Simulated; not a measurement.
Ca2As as a strained film

These are results of DFT PBEsol, scalar-relativistic, plane waves, PAW, not measurements. (420 eV cutoff, 8×8×4 k-mesh, Gaussian smearing of 0.10 eV, no spin polarisation)

The relaxed crystal:

```xyz
12
Lattice="4.4904 0.0000 0.0000 0.0000 4.4904 0.0000 0.0000 0.0000 15.6925" Properties=species:S:1:pos:R:3 pbc="T T T"
Ca    0.0000    2.2452    0.0000
Ca    2.2452    0.0000    0.0000
Ca    0.0000    0.0000    5.0308
Ca    2.2452    2.2452    2.8154
Ca    2.2452    0.0000    7.8463
Ca    0.0000    2.2452    7.8463
Ca    2.2452    2.2452   12.8771
Ca    0.0000    0.0000   10.6617
As    0.0000    0.0000    2.1042
As    2.2452    2.2452    5.7420
As    2.2452    2.2452    9.9505
As    0.0000    0.0000   13.5883
```

The a-b plane is strained alike in both directions, as on a substrate, while c and the atoms relax within the symmetry that the strain leaves. Stress is positive in compression; energies are free energies at the smearing used, per atom. In a metal the modulus and the response of c depend on the k mesh and the smearing, and in simple metals such as Al they can be off by tens of per cent.

```json
{"strain (%)": "-3.0", "c (Å)": "15.8603", "σ in plane (GPa)": "2.73", "ΔE (meV/atom)": "12.57"}
{"strain (%)": "-1.5", "c (Å)": "15.7737", "σ in plane (GPa)": "1.26", "ΔE (meV/atom)": "2.97"}
{"strain (%)": "+0.0", "c (Å)": "15.6925", "σ in plane (GPa)": "-0.01", "ΔE (meV/atom)": "0.00"}
{"strain (%)": "+1.5", "c (Å)": "15.6116", "σ in plane (GPa)": "-1.11", "ΔE (meV/atom)": "2.85"}
```

Q: Get the biaxial modulus twice, from the stresses and from the energies of the innermost pair.

A: From stress: M = −Δσ/Δε = (1.26 − (-1.11)) / 0.030 = 79 GPa. Two in-plane directions each store σε/2, so the energy density is Mε²: M = (mean ΔE)/(V ε²) = 2.91 meV / (26.369 Å³ × 0.015²) × 0.16022 GPa Å³/meV = 79 GPa. The two agree.

Q: How does c respond, and up to what thickness can a film with 1 % or 2 % misfit stay coherent on a thick substrate?

A: c answers with ε_c = −0.34 ε. In an isotropic solid that ratio is 2ν/(1 − ν), so ν = r/(2 + r) = 0.15. A film of thickness h stores Mε²h per area, 7.9 mJ/m² per nm at 1 %. The Matthews–Blakeslee balance for pure edge misfit dislocations, h = b/(8πf(1 + ν)) × (ln(h/b) + 1), with b taken as the in-plane vector a = 4.49 Å, solved by iteration, gives 5.4 nm at f = 1 % and 1.9 nm at 2 %. This is an isotropic estimate in which the moduli cancel; the real Burgers vector, glide system, anisotropy and slow kinetics can shift it by a factor of a few, mostly upward.

Cost: 4 runs of about 13 core-minutes in all, on AMD EPYC 7R32 (Zen 2) (shared hosts).